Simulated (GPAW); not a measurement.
**Cu3Ge in GPAW: the effect of strain hydrostatic**

The system is Cu3Ge.

```
Ge Cu
1.0
     2.61924    0.00000    0.00000
    -1.30962    2.26833    0.00000
     0.00000    0.00000    7.93871
Ge Cu
1 3
Cartesian
  0.0000 0.0000 0.0000
  1.3096 0.7561 2.0457
  1.3096 0.7561 5.8930
  0.0000 0.0000 3.9694
```

The cell comes from a database or a generator and needn't be the stable form of this composition.

Alike in all runs:

* Program: GPAW 26.7.0
* Task: single point
* Functional: PBEsol
* Potentials or basis: PAW data sets generated in the run's folder for this functional
* Cutoff: 600 eV
* Basis: pw
* k mesh: 11 × 11 × 4
* Occupations: fermi-dirac, width 0.05 eV
* Spin: no spin polarisation
* Maxiter: 150

| strain hydrostatic | pressure (GPa) | largest force (eV/Å) |
| --- | --- | --- |
| -0.04 | 14.2 | 0.13 |
| -0.02 | 3.4 | 0.05 |
| -0.01 | -0.8 | 0.01 |
| 0 | -4.5 | 0.02 |
| 0.01 | -7.6 | 0.04 |
| 0.02 | -10.2 | 0.07 |
| 0.04 | ? | ? |

**Question.** What does the run with strain hydrostatic 0.04 give?

**Answer.** Pressure -14.2 GPa; largest force 0.10 eV/Å.

Worked out: A parabola through the other rows of the pressure, of slope -89.4 GPa per unit of strain hydrostatic there, extrapolates to -13.2 GPa, against the run's -14.2. A parabola through the other rows of the largest force, of slope 7.91 eV/Å per unit of strain hydrostatic there, extrapolates to 0.19 eV/Å, against the run's 0.10.

Caveats: with these Cu and Au data sets, volumes or pressures lay over 1.5 % or 2 GPa off other programs in two to four cells of ten; the density grid can change from cell to cell, which puts small steps into energies and stress.

Time and hardware: 7 timed runs behind this (PBEsol single point; inputs of 4 atoms) took 51 to 82 s of wall time each (median 54 s), on one thread of Arm Neoverse V2. The hosts were shared with other jobs.
